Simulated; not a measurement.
Space group P6_3/mmc (No. 194). a = 5.173 Å, b = 5.173 Å, c = 8.585 Å, α = 90.00°, β = 90.00°, γ = 120.00°
```json
{"atom": "Zr", "site": "4f", "symmetry": "3m.", "x": "0.3333", "y": "0.6667", "z": "0.0670"}
{"atom": "Ru", "site": "6h", "symmetry": "mm2", "x": "0.8283", "y": "0.6567", "z": "0.2500"}
{"atom": "Ru", "site": "2a", "symmetry": "-3m.", "x": "0.0000", "y": "0.0000", "z": "0.0000"}
```

Equation of state of this ZrRu2 structure (not necessarily the ground state), with shape and atoms relaxed at each volume where symmetry leaves them free. It has no gap at any of these volumes. These are results of an electronic-structure code, DFT PBE, scalar-relativistic, plane waves, PAW, not measurements.

Plane waves to 420 eV, a k mesh through Γ of 9×9×4 on the computed 12-atom cell and Gaussian smearing (0.10 eV); no spin polarisation.

| V (Å³/atom) | E − E(largest V) (meV/atom) | P (GPa) |
| --- | --- | --- |
| 14.588 | 109.47 | 36.99 |
| 15.085 | 13.25 | 25.37 |
| 15.582 | -49.69 | 15.51 |
| 16.080 | -84.36 | 7.12 |
| 16.577 | -95.02 | 0.00 |
| 17.074 | -85.30 | -6.03 |
| 17.571 | -58.31 | -11.15 |
| 18.235 | 0.00 | -16.75 |

**Question.** Fit a third-order Birch–Murnaghan equation to E(V).

**Answer.** V0 = 16.58 Å³/atom, B0 = 218 GPa, B0' = 4.4.

Wall times with 12 atoms in the input, where recorded: PBE cell relaxation, 1.9 min; PBE fixed-volume relaxation (7 runs), 1.9 to 2.3 min each. They ran on 2 threads (processor not recorded). Launch command: `dft run input.yaml --threads 2 --pin off --max-ram 5120MiB --backend cpu --events-out ev --progress --plain --runs-dir out`. Each time covers all that its run computed. The program was a development build.
